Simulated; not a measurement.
Ni3Te4 (C2/m)

All numbers below come from DFT PBE, scalar-relativistic, plane waves, PAW.

Settings: cutoff 420 eV, Γ-centred mesh 10×10×6 on the computed 7-atom cell, Gaussian smearing of 0.10 eV; no spin polarisation.

The structure is relaxed at this level of theory with its symmetry kept. Whether it is the stable form of this composition wasn't checked.

```yaml
crystal:
  lattice:
    - [6.33053, -1.99680, -0.03132]
    - [6.33053, 1.99680, -0.03132]
    - [-3.58760, 0.00000, 5.73820]
  atoms:
    - { symbol: Ni, position: [0.00000, 0.00000, 0.00000] }
    - { symbol: Ni, position: [0.25262, 0.25262, 0.24025] }
    - { symbol: Ni, position: [0.74738, 0.74738, 0.75975] }
    - { symbol: Te, position: [0.12345, 0.12345, 0.78162] }
    - { symbol: Te, position: [0.62995, 0.62995, 0.29399] }
    - { symbol: Te, position: [0.37005, 0.37005, 0.70601] }
    - { symbol: Te, position: [0.87655, 0.87655, 0.21838] }
```

**Question.** Formation energy from the elements' standard states (uncorrected)?

**Answer.** -0.200 eV/atom.

**Question.** Density of states at the Fermi level?

**Answer.** 3.89 states/eV per cell.

**Question.** Löwdin character within 0.5 eV of the Fermi level?

**Answer.** Te 5p 49 %, Ni 3d 43 %.

**Question.** Bader charges (e)?

**Answer.** Ni (1 in the cell) 0.05, Ni (2 in the cell) 0.03, Te (2 in the cell) -0.01, Te (2 in the cell) -0.05.

Spin-orbit coupling is left out, which matters for the bands of heavy elements.

A ferromagnetic start lost its moments in a first run, so spin was left out; other magnetic orders weren't tried.

Cost: 1 run of about 9.8 core-minutes, on Arm Neoverse V1 (shared hosts).